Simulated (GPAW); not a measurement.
Here is a GPAW 26.7.0 calculation.

File run.py:

```python
from ase.calculators.mixing import SumCalculator
from ase.filters import FrechetCellFilter
from ase.io import read, write
from ase.optimize import BFGS
from dftd4.ase import DFTD4
from gpaw import GPAW, PW, setup_paths

setup_paths.insert(0, '.')

atoms = read('POSCAR')

calc = GPAW(mode=PW(800),
            xc='BLYP',
            kpts={'size': (11, 11, 11), 'gamma': True},
            occupations={'name': 'fermi-dirac', 'width': 0.05},
            nbands=18,
            convergence={'density': 1e-05, 'forces': 0.0001},
            eigensolver='davidson',
            maxiter=150,
            txt='gpaw.txt')
atoms.calc = SumCalculator([calc, DFTD4(method='blyp')])
opt = BFGS(FrechetCellFilter(atoms), trajectory='relax.traj', logfile='-')
done = opt.run(fmax=0.02, steps=40)
calc.write('gs.gpw')
write('result.traj', atoms)
print('Converged:', done)
print('Cell:', atoms.cell.cellpar().round(4))
print('Volume:', round(atoms.get_volume(), 4))
print(atoms.get_scaled_positions().round(5))
```

POSCAR

```
TiC
1.0
    0.0000000000      2.1657188437      2.1657188437
    2.1657188437      0.0000000000      2.1657188437
    2.1657188437      2.1657188437      0.0000000000
Ti C
1 1
Direct
    0.0000000000      0.0000000000      0.0000000000
    0.5000000000      0.5000000000      0.5000000000
```

Potentials or basis: PAW data sets generated in the run's folder for this functional, pw.

Run with:

```console
$ gpaw-setup -f BLYP C Ti
$ OMP_NUM_THREADS=1 python run.py
```

**Question.** Estimate the dispersion energy per atom.

**Answer.** -0.527 eV.

**Question.** What does it give for the relaxed cell?

**Answer.** a = 3.060 Å, b = 3.060 Å, c = 3.060 Å, α = 59.99°, β = 59.99°, γ = 59.99°.

Final structure:
```
Ti C
1.0
     0.00028    2.16363    2.16363
     2.16363    0.00028    2.16363
     2.16363    2.16363    0.00028
Ti C
1 1
Cartesian
  0.0000 0.0000 0.0000
  2.1638 2.1638 2.1638
```

Caveat: the real-space grid changes only in steps as the cell moves.

Cost: the BLYP+D4 cell relaxation behind this (2 atoms in its input) took 1.7 min (wall time) on one thread of Intel Xeon Platinum 8259CL (Skylake/Cascade Lake). The host was shared with other jobs.
